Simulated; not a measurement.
Crystal: BaTiO3.

```
Ba Ti O
1.0
     2.82737    1.63238    2.31839
    -2.82737    1.63238    2.31839
     0.00000   -3.26476    2.31839
Ba Ti O
1 1 3
Direct
  0.00000 0.00000 0.00000
  0.48450 0.48450 0.48450
  0.50860 0.01750 0.50860
  0.01750 0.50860 0.50860
  0.50860 0.50860 0.01750
```

Program: an electronic-structure code. Alike in all runs: task band structure; potentials or basis all-electron LAPW, scalar-relativistic; no spin polarisation; cell as given; k mesh 7 × 7 × 7; cutoff (eV) 408; smearing fermi-dirac 0.05 eV; basis error allowed 0.002 eV/atom.

Order these runs on this cell by their pressure, lowest first.
A. level PBE
B. level LDA
C. level PBEsol
D. level r2SCAN

B (-5.9 GPa), C (-1.2 GPa), D (1.8 GPa), A (5.0 GPa).

Timing: 4 timed runs behind this (inputs of 5 atoms) needed 38 to 41 s of wall time each, on 4 threads of Arm Neoverse V1. The hosts were shared with other jobs. The program was a development build.
